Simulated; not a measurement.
**A family in space group Fd-3m**

Method: DFT, PBE, all-electron LAPW, scalar-relativistic.

All cells have space group Fd-3m and are held fixed (conventional cell and sites). Prototypes and MP cells are computed structures that needn't be known or stable phases of these compounds. Gaps are the smallest over the k mesh and a high-symmetry path; Bader charges come from PAW runs of the same cells. Semilocal functionals give too small gaps and can close them; gaps under 0.4 eV may also close off the mesh. Rows with a moment start ferromagnetic; other orders may lie lower, and can open a gap.

Spin–orbit coupling is left out, though it moves levels of the heavy atoms by tenths of an eV or more.

ZrV2: a = 7.44 Å, b = 7.44 Å, c = 7.44 Å; Zr 8a (0.500 0.000 0.500), V 16d (0.125 0.625 0.125); 7×7×7 mesh, smearing 0.03 eV, COD 1539828, reported
LaRu2: a = 7.71 Å, b = 7.71 Å, c = 7.71 Å; La 8a (0.500 0.000 0.500), Ru 16d (0.125 0.625 0.125); 7×7×7 mesh, smearing 0.08 eV, COD 1523459, reported
ThMg2: a = 8.57 Å, b = 8.57 Å, c = 8.57 Å; Mg 16d (0.125 0.625 0.125), Th 8a (0.500 0.000 0.500); 6×6×6 mesh, smearing 0.05 eV, COD 2310956, reported
HfCo2: a = 6.90 Å, b = 6.90 Å, c = 6.90 Å; Hf 8a (0.500 0.000 0.500), Co 16d (0.125 0.625 0.125); 7×7×7 mesh, smearing 0.05 eV, COD 1524140, reported
SrRh2: a = 7.70 Å, b = 7.70 Å, c = 7.70 Å; Sr 8a (0.500 0.000 0.500), Rh 16d (0.125 0.625 0.125); 8×8×8 mesh, smearing 0.08 eV, COD 1523824, reported, may be off
PbAu2: a = 7.93 Å, b = 7.93 Å, c = 7.93 Å; Pb 8a (0.500 0.000 0.500), Au 16d (0.125 0.625 0.125); 7×7×7 mesh, smearing 0.05 eV, COD 1510457, reported, may be off

| compound | P (GPa) | gap (eV) | cell moment (μB) | Bader charges (e) |
| --- | --- | --- | --- | --- |
| ZrV2 | -4.7 | none | 0.0 | Zr +0.80, V -0.40 |
| LaRu2 | 0.3 | none | unpolarised run | La +1.23, Ru -0.61 |
| ThMg2 | -0.2 | none | unpolarised run | Mg +0.12, Th -0.23 |
| HfCo2 | -1.0 | none | 2.6 | Hf +1.32, Co -0.66 |
| SrRh2 | 2.6 | none | unpolarised run | Sr +1.22, Rh -0.61 |

**Question.** Predict the row of PbAu2 (no spin polarisation).

**Answer.** P (GPa): 7.3, gap (eV): none, Bader charges (e): Pb +0.58, Au -0.29.

Timing: 12 timed runs behind this (inputs of 6 atoms) took 18 s to 2.2 min of wall time each (median 36 s), on 2 threads of Intel Xeon Platinum 8259CL (Skylake/Cascade Lake), where recorded. Launch command of the longest: `dft run input.yaml --threads 2 --pin off --max-ram 6144MiB --backend cpu --events-out ev --progress --plain --runs-dir out`. Some hosts were shared with other jobs. The program was a development build.
